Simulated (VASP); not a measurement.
A run of VASP 6.6.1 is set up as follows.

Contents of POSCAR:

```
ZrO2
1.0
    5.1487000000      0.0000000000      0.0000000000
    0.0000000000      5.2023000000      0.0000000000
   -0.8477618041      0.0000000000      5.2551587544
Zr O
4 8
Direct
    0.2762000000      0.4603000000      0.7090000000
    0.7238000000      0.9603000000      0.7910000000
    0.7238000000      0.5397000000      0.2910000000
    0.2762000000      0.0397000000      0.2090000000
    0.0694000000      0.1685000000      0.8463000000
    0.9306000000      0.6685000000      0.6537000000
    0.9306000000      0.8315000000      0.1537000000
    0.0694000000      0.3315000000      0.3463000000
    0.4490000000      0.7441000000      0.9792000000
    0.5510000000      0.2441000000      0.5208000000
    0.5510000000      0.2559000000      0.0208000000
    0.4490000000      0.7559000000      0.4792000000
```

File INCAR.step1:

```
PREC = Accurate
ENCUT = 520
EDIFF = 1E-6
ISMEAR = -1
SIGMA = 0.05
LREAL = False
LASPH = True
NELM = 100
ALGO = Fast
ISIF = 2
LWAVE = False
LCHARG = True
LMAXMIX = 4
GGA = B5
ALDAX = 1.0
AGGAX = 1.0
AGGAC = 1.0
ALDAC = 0.0
NBANDS = 60
```

Contents of KPOINTS.step1:

```
regular mesh
0
Gamma
  5 5 5
```

Contents of INCAR.step2:

```
PREC = Accurate
ENCUT = 520
EDIFF = 1E-6
ISMEAR = 0
SIGMA = 0.05
LREAL = False
LASPH = True
NELM = 100
ALGO = Fast
ISIF = 2
LWAVE = False
LCHARG = False
LMAXMIX = 4
GGA = B5
ALDAX = 1.0
AGGAX = 1.0
AGGAC = 1.0
ALDAC = 0.0
NBANDS = 60
ICHARG = 11
```

KPOINTS.step2

```
path GYHCEM1AXH1,MDZ,YD
10
line-mode
reciprocal
 0.0000000000  0.0000000000  0.0000000000  G
 0.0000000000  0.0000000000  0.5000000000  Y

 0.0000000000  0.0000000000  0.5000000000  Y
-0.4339861030  0.0000000000  0.5714582014  H

-0.4339861030  0.0000000000  0.5714582014  H
-0.5000000000  0.0000000000  0.5000000000  C

-0.5000000000  0.0000000000  0.5000000000  C
-0.5000000000  0.5000000000  0.5000000000  E

-0.5000000000  0.5000000000  0.5000000000  E
-0.5660138970  0.5000000000  0.4285417986  M1

-0.5660138970  0.5000000000  0.4285417986  M1
-0.5000000000  0.5000000000  0.0000000000  A

-0.5000000000  0.5000000000  0.0000000000  A
-0.5000000000  0.0000000000  0.0000000000  X

-0.5000000000  0.0000000000  0.0000000000  X
-0.5660138970  0.0000000000  0.4285417986  H1

-0.4339861030  0.5000000000  0.5714582014  M
 0.0000000000  0.5000000000  0.5000000000  D

 0.0000000000  0.5000000000  0.5000000000  D
 0.0000000000  0.5000000000  0.0000000000  Z

 0.0000000000  0.0000000000  0.5000000000  Y
 0.0000000000  0.5000000000  0.5000000000  D
```

Potentials or basis: VASP PAW PBE potentials, release 64 (Zr_sv, O).

Launch:

```console
$ cat potpaw_PBE.64/Zr_sv/POTCAR potpaw_PBE.64/O/POTCAR > POTCAR
$ cp INCAR.step1 INCAR
$ cp KPOINTS.step1 KPOINTS
$ mpirun -np 1 vasp_std > vasp.out
$ cp INCAR.step2 INCAR
$ cp KPOINTS.step2 KPOINTS
$ mpirun -np 1 vasp_std > vasp.out
```

(1) What does it give for the band gap on the k mesh?

(2) Predict the band gap along the path.

## Answers

(1) 3.73 eV, indirect (least direct gap 3.78 eV).

(2) 3.71 eV, indirect (least direct gap 3.76 eV).

Caveat: the log is that of the step along the path at fixed density, whose energy, stress, charges and moments have no meaning.

**Measured values to compare with.**

“The Role of Oxygen Vacancies in Phase Transition and the Optical Absorption Properties within Nanocrystalline ZrO2”, 2024, pmc:11173411 quotes, for a bulk crystal of ZrO2: band gap 5.83 eV (direct).

A measured gap of ZrO2 is 5.83 eV (direct; quoted in “The Role of Oxygen Vacancies in Phase Transition and the Optical Absorption Properties within Nanocrystalline ZrO2”, 2024, pmc:11173411); the calculated 3.71 eV misses it by -2.12 eV. Spin-orbit coupling on Zr is left out. The value is that of BLYP, without temperature or zero-point motion. Semilocal functionals fall short of measured gaps as a rule.

Cost: the BLYP band structure behind this (12 atoms in its input) needed 19 min of wall time on one MPI rank of AMD EPYC 9R45 (Zen 5). The host was shared with other jobs.
